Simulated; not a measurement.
Relaxation of OsRu

Computed with DFT PBE, scalar-relativistic, plane waves, PAW. Settings: 420 eV cutoff, 14×14×14 k-mesh, Gaussian smearing of 0.10 eV, no spin polarisation.

What was changed in TiOs: Ti → Ru on all its sites, cell and atoms relaxed.

Spin–orbit coupling is left out, which can shift energies with elements as heavy as these.

Input:

```yaml
crystal:
  lattice:
    - [3.0682915875, 0.0, 0.0]
    - [0.0, 3.0682915875, 0.0]
    - [0.0, 0.0, 3.0682915875]
  atoms:
    - { symbol: Ru, position: [0.5, 0.5, 0.5] }
    - { symbol: Os, position: [0.0, 0.0, 0.0] }
basis:
  ecutwfc: 420
kpoints:
  mp_grid: { grid: [14, 14, 14] }
hamiltonian:
  xc: pbe
scf:
  occupations: { method: gaussian, width: 0.1 }
output:
  forces: true
  stress: true
  eigenvalues: true
relax:
  adjacent_minimum: "off"
  f_tol: 0.01
  max_steps: 60
  cell: { stress_tol: 0.1 }
```

F is the free energy. Steps run on the plane waves of an earlier cell, but the last one, and at times one on the way, on a freshly chosen basis, so a repeated geometry can differ a little in energy.

Steps:

| step | F − F(1) (eV) | largest force component (eV/Å) | V (Å³/atom) | P (GPa) |
| --- | --- | --- | --- | --- |
| 1 | 0.0000 | 0.000 | 14.443 | 0.80 |
| 2 | 0.0004 | 0.000 | 14.539 | -1.28 |
| 3 | -0.0001 | 0.000 | 14.480 | -0.01 |
| 4 | -0.0002 | 0.000 | 14.480 | -0.01 |

Relaxed structure:

```yaml
crystal:
  lattice:
    - [3.07089, 0.00000, 0.00000]
    - [0.00000, 3.07089, 0.00000]
    - [0.00000, 0.00000, 3.07089]
  atoms:
    - { symbol: Ru, position: [0.50000, 0.50000, 0.50000] }
    - { symbol: Os, position: [0.00000, 0.00000, 0.00000] }
```

Symmetry: Pm-3m, No. 221, cubic system. Conventional cell: a = 3.071 Å, b = 3.071 Å, c = 3.071 Å, α = 90.00°, β = 90.00°, γ = 90.00°. Around Ru (site symmetry m-3m) lie 8 Os at 2.66 Å. Os (site symmetry m-3m) is surrounded by 8 Ru at 2.66 Å.

The run converged. The run took roughly 17 core-seconds.